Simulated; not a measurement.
Al2Ru:

```
Ru Al
1.0
    -1.56042    1.56042    4.22181
     1.56042   -1.56042    4.22181
     1.56042    1.56042   -4.22181
Ru Al
1 2
Direct
  0.00000 0.00000 0.00000
  0.34080 0.34080 0.00000
  0.65920 0.65920 0.00000
```

The cell comes from a database or a generator and needn't be the stable form of this composition.

Base run:

| Item | Value |
| --- | --- |
| Program | unnamed code |
| Functional | r2SCAN |
| Potentials or basis | all-electron LAPW, scalar-relativistic |
| Cutoff | 223 eV |
| Density cutoff | 891 eV |
| Basis error allowed | 0.002 eV/atom |
| k mesh | 12 × 12 × 12 |
| Occupations | fermi-dirac, width 0.05 eV |
| Spin | no spin polarisation |

Its results: pressure 0.2 GPa; largest force 0.018 eV/Å.

Problem. The run is repeated on the same cell with these changes: functional from r2SCAN to LDA. What comes out?

Solution. Pressure -4.6 GPa; largest force 0.133 eV/Å.

Not every run made on this cell is shown here.

Wall times with 3 atoms in the input: LDA band structure, 27 s; r2SCAN band structure, 31 s. They ran on 2 threads of AMD EPYC 7R43 (Zen 3). This isn't a like-for-like benchmark. The hosts were shared, and the program was a development build.
